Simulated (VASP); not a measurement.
SnPd3 (Atokite) under changes of volume

One of the cells (15.919 Å³/atom); the others are scaled copies at fixed shape and fractional positions:

```
CELL_PARAMETERS angstrom
3.99327 0.00000 0.00000
0.00000 3.99327 0.00000
0.00000 0.00000 3.99327
ATOMIC_POSITIONS crystal
Sn 0.00000 0.00000 0.00000
Pd 0.50000 0.00000 0.50000
Pd 0.00000 0.50000 0.50000
Pd 0.50000 0.50000 0.00000
```

```yaml
Program: VASP 6.6.1
Functional: PBE
Potentials_or_basis: VASP PAW PBE potentials, release 64 (Sn_d, Pd)
Cutoff: 520 eV
k_mesh: 7 × 7 × 7
Occupations: fermi-dirac, width 0.05 eV
Spin: no spin polarisation
```

```csv
volume (Å³/atom),energy over the lowest point (meV/atom),pressure (GPa)
14.671,118.87,23.8
14.983,?,?
15.295,46.44,13.6
15.919,9.37,5.6
16.232,1.64,2.3
16.544,0.00,-0.7
```

**Question.** What does the run at 14.983 Å³/atom give?

**Answer.** Energy over the lowest point 77.69 meV/atom; pressure 18.4 GPa.

Worked out: A Birch-Murnaghan fit of order 3 (a polynomial in V^(-2/3)) to the other rows has its minimum at 16.48 Å³/atom with B0 = V·E''(V) = 150 GPa and B' = 5.5. It gives 77.67 meV/atom at 14.983 Å³/atom, against the run's 77.69, and -dE/dV = 18.5 GPa, against 18.4.

Energies are extrapolated to zero smearing.

Run times: 6 timed runs behind this (PBE equation of state; inputs of 4 atoms) took 23 to 36 s of wall time each (median 29 s), on one MPI rank of Intel Xeon Platinum 8488C (Sapphire Rapids). Launch command: `mpirun -np 1 vasp_std > vasp.out`. The hosts were shared with other jobs.
